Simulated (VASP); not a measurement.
ScCd:

```
Cd Sc
1.0
     3.52626    0.00000    0.00000
     0.00000    3.52626    0.00000
     0.00000    0.00000    3.52626
Cd Sc
1 1
Cartesian
  0.0000 0.0000 0.0000
  1.7631 1.7631 1.7631
```

The cell comes from a database or a generator and needn't be the stable form of this composition.

* Program: VASP 6.6.1
* Task: single point
* Functional: PBE
* Potentials or basis: VASP PAW PBE potentials, release 64 (Cd, Sc_sv)
* Cutoff: 520 eV
* k mesh: 8 × 8 × 8
* Occupations: fermi-dirac, width 0.05 eV
* Spin: no spin polarisation

On this cell: pressure 1.1 GPa; largest force zero by symmetry; band gap on the k mesh none (metal or under the smearing width).

The same run follows on a disturbed copy (atoms moved at random, drawn with an rms of 0.05 Å):

```xyz
2
Lattice="3.5263 0.0000 0.0000 0.0000 3.5263 0.0000 0.0000 0.0000 3.5263" Properties=species:S:1:pos:R:3 pbc="T T T"
Cd    0.0303    0.0313    0.0187
Sc    1.7703    1.8129    1.7926
```

**Question.** What changes?

**Answer.** The energy (extrapolated to zero smearing) moves by +0.9 meV/atom; pressure 1.1 GPa; largest force 0.111 eV/Å; band gap on the k mesh none (metal or under the smearing width).

Forces on the atoms (eV/Å):
```
Cd  -0.081  0.065  0.038
Sc   0.081 -0.065 -0.038
```

Time and hardware: of two timed runs behind this (PBE single point; inputs of 2 atoms), the shorter took 40 s of wall time and the longer 4.8 min, on one MPI rank of Intel Xeon Platinum 8375C (Ice Lake). Launch command: `mpirun -np 1 vasp_std > vasp.out`. The hosts were shared with other jobs.
